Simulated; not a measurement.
Density of states of InGaAs2 (R3m, a = 4.221 Å, b = 4.221 Å, c = 20.741 Å, α = 90.00°, β = 90.00°, γ = 120.00°), in states per eV and primitive cell, averaged over bins of 0.5 eV. Method: DFT PBE, scalar-relativistic, plane waves, PAW.

Cutoff 420 eV; k points 12×12×12 on the computed 4-atom cell (Γ-centred); Gaussian smearing, width 0.10 eV; no spin polarisation.

The cell is relaxed at this level. The states (both spins) are summed by tetrahedra on a 18×18×18 mesh at the self-consistent density. Energies are bin centres; the table starts no lower than −8 eV and ends at 6 eV, or lower where the solved bands end.

The gap is zero at this level, with almost no states at the Fermi level.

```
E − E_F (eV) total As 4p In 5p Ga 4p Ga 4s
       -6.20   2.48   1.01   0.06   0.07   1.05
       -5.70   1.91   0.84   0.07   0.07   0.31
       -5.20   1.50   0.66   0.05   0.05   0.14
       -4.70   0.77   0.34   0.02   0.03   0.08
       -4.20   0.50   0.22   0.01   0.03   0.05
       -3.70   0.47   0.22   0.02   0.05   0.05
       -3.20   2.57   1.49   0.39   0.50   0.06
       -2.70   2.85   1.73   0.41   0.52   0.05
       -2.20   3.50   2.25   0.40   0.67   0.04
       -1.70   3.14   2.15   0.50   0.36   0.03
       -1.20   2.74   2.00   0.40   0.25   0.01
       -0.70   1.24   0.97   0.17   0.06   0.00
       -0.20   0.33   0.27   0.03   0.01   0.00
        0.30   0.04   0.02   0.00   0.00   0.01
        0.80   0.32   0.09   0.02   0.05   0.07
        1.30   0.91   0.26   0.07   0.17   0.18
        1.80   2.38   0.67   0.30   0.44   0.34
        2.30   3.04   0.87   0.49   0.45   0.26
        2.80   2.21   0.64   0.38   0.34   0.13
        3.30   1.72   0.47   0.34   0.38   0.10
        3.80   2.02   0.46   0.53   0.57   0.07
        4.30   3.50   0.80   0.99   0.92   0.07
        4.80   3.07   0.71   0.88   0.77   0.05
        5.30   3.23   0.72   0.83   0.76   0.04
```

The columns after the total are the main Löwdin projections on the occupied valence shells of the potentials; 4 others are left out. The rest of the total lies in those, in shells that are empty in the free atom, which aren't projected, and between the atoms.

Whether InGaAs2 exists in this form wasn't checked.

Run times: 3 of the runs behind this took 16 to 31 s of wall time each, on one thread (processor not recorded). The program was a development build.
